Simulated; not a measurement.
# K$_{2}$S: energy along a strain

K$_{2}$S, Fm-3m, a = 7.391 Å (as given, not relaxed at this level: -1.6 GPa). The program: LDA, PAW, 420 eV, Γ-centred 6×6×6 mesh on 3 atoms, Gaussian smearing 0.05 eV; no spin polarisation. Cell vectors (Å): 0.000 3.696 3.696; 3.696 0.000 3.696; 3.696 3.696 0.000. The cell is strained by x per cent times the pattern (0 1 0 0 0 0) in the order xx yy zz yz xz xy (engineering shears), with fractional coordinates held. y is the free energy over the start, V0 = 33.646 Å³/atom. Points with a strain past 8.5 % were computed too (3) and aren't used here.

| x (%) | y (meV/atom) |
| --- | --- |
| -7.50 | ? |
| -5.00 | -8.14 |
| -2.50 | -6.32 |
| 0.00 | 0.00 |
| 2.50 | 10.59 |
| 5.00 | 25.24 |
| 7.50 | 43.73 |

Question: Fit y = c1 x + c2 x² + c3 x³ to the other rows, get the stiffness along the pattern, and predict the missing energy.

Answer: Least squares on the rows shown. y = 3.3961 x + 0.34199 x² − 0.0023191 x³. The clamped-ion stiffness p·C·p = 2 × 3.420 eV × 160.2 / 33.646 Å³ = 33 GPa, which is C22 in these axes (C11 of the cubic crystal) (second derivative at the start, which stands under stress). At x = -7.50 the fit asked for gives -5.26 meV/atom. The run gave -5.24 meV/atom, so the fit is 0.02 meV/atom too low, a small miss on the scale of the series.

Time and hardware: 10 of the runs behind this (LDA single point; inputs of 3 atoms) needed 1.1 to 2.5 s of wall time each (median 1.7 s), on one thread (processor not recorded). The program was a development build.
